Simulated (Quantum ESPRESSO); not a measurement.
# ZrSe2 in Quantum ESPRESSO: convergence with smearing width

Crystal: ZrSe2.

```
Zr Se
1.0
     3.79800    0.00000    0.00000
    -1.89900    3.28916    0.00000
     0.00000    0.00000    6.19200
Zr Se
1 2
Direct
  0.00000 0.00000 0.00000
  0.66667 0.33333 0.75000
  0.33333 0.66667 0.25000
```

```yaml
Program: Quantum ESPRESSO 7.5
Task: single point
Functional: LDA
Potentials_or_basis: GBRV 1.5 LDA
Cutoff: 612 eV
Density_cutoff: 4898 eV
k_mesh: 8 × 8 × 5
Occupations: fermi-dirac, width 0.5 eV
Spin: no spin polarisation
```

These are the settings of the first run; the series varies smearing width, with any setting tied to it.

Hardware: 1 thread of Arm Neoverse V1, with other jobs on the host.

Problem. The values tried are 0.5 eV, 0.3 eV, 0.2 eV, 0.136 eV, 0.1 eV, 0.05 eV, 0.025 eV, 0.01 eV, loosest first. From which on does the energy stay within 1 meV/atom of the tightest run that finished?

Solution. From 0.1 eV on.

```
smearing width  energy less the tightest run, at zero smearing (meV/atom)  pressure (GPa)  largest force (eV/Å)  SCF cycles  CPU time (s)  peak memory (GiB)
        0.5 eV                                                      50.04           -2.51                 0.108           9            44               0.27
        0.3 eV                                                      13.91           -3.11                 0.002           9            43               0.27
        0.2 eV                                                       4.29           -3.19                 0.033           9            42               0.27
      0.136 eV                                                       1.40           -3.19                 0.051           9            42               0.27
        0.1 eV                                                       0.62           -3.17                 0.060           9            42               0.27
       0.05 eV                                                       0.07           -3.15                 0.070           9            42               0.27
      0.025 eV                                                       0.00           -3.15                 0.071           9            42               0.27
       0.01 eV                                                       0.00           -3.15                 0.071           9            42               0.27
```

Against the tightest run, the pressure stays within 0.1 GPa from 0.3 eV on; the largest force stays within 0.005 eV/Å from 0.05 eV on. The tightest run that finished is the yardstick and may itself not be fully converged.
